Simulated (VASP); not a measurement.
The system is SnSb.

```
Sb Sn
1.0
     0.00000    3.21117    3.21117
     3.21117    0.00000    3.21117
     3.21117    3.21117    0.00000
Sb Sn
1 1
Direct
  0.50000 0.50000 0.50000
  0.00000 0.00000 0.00000
```

Measurements of this composition are mostly on another form, of space group No. 166.

The cell isn't the ideal one: volume scaled by 1.15.

- Program: VASP 6.6.1
- Task: relaxation of cell and atoms
- Functional: r2SCAN
- Dispersion: D4
- Potentials or basis: VASP PAW PBE potentials, release 64 (Sb, Sn_d)
- Cutoff: 600 eV
- k mesh: 8 × 8 × 8
- Occupations: fermi-dirac, width 0.05 eV
- Spin: no spin polarisation

At the start: pressure -6.2 GPa; volume 33.11 Å³/atom.

Question: Where does the relaxation end?

Answer: Over 6 steps the energy falls by 102.9 meV/atom and the volume is 28.45 Å³/atom (-14.1 %); space group Fm-3m (No. 225, to 0.05 Å).

The path:
```tsv
step	energy change (eV)	largest force (eV/Å)	pressure (GPa)	volume (Å³)
1	0.0000	0.0000	-6.19	66.22
2	-0.0646	0.0000	-5.40	64.44
3	-0.1941	0.0000	2.09	55.22
4	-0.2054	0.0000	-0.48	57.38
5	-0.2058	0.0000	-0.07	56.96
6	-0.2057	0.0000	0.03	56.89
```

Final structure:
```yaml
crystal:
  lattice:
    - [0.00000, 3.05262, 3.05262]
    - [3.05262, 0.00000, 3.05262]
    - [3.05262, 3.05262, 0.00000]
  atoms:
    - { symbol: Sb, position: [0.50000, 0.50000, 0.50000] }
    - { symbol: Sn, position: [0.00000, 0.00000, 0.00000] }
```

Caveat: the PAW data sets were made with another functional, which shifts forces and pressure a little; pairwise dispersion overbinds metals, which lowers pressure and volume.

Run time: the r2SCAN+D4 cell relaxation behind this (2 atoms in its input) took 8.7 min of wall time on one MPI rank of Intel Xeon Platinum 8488C (Sapphire Rapids). The host was shared, so the time is rough.
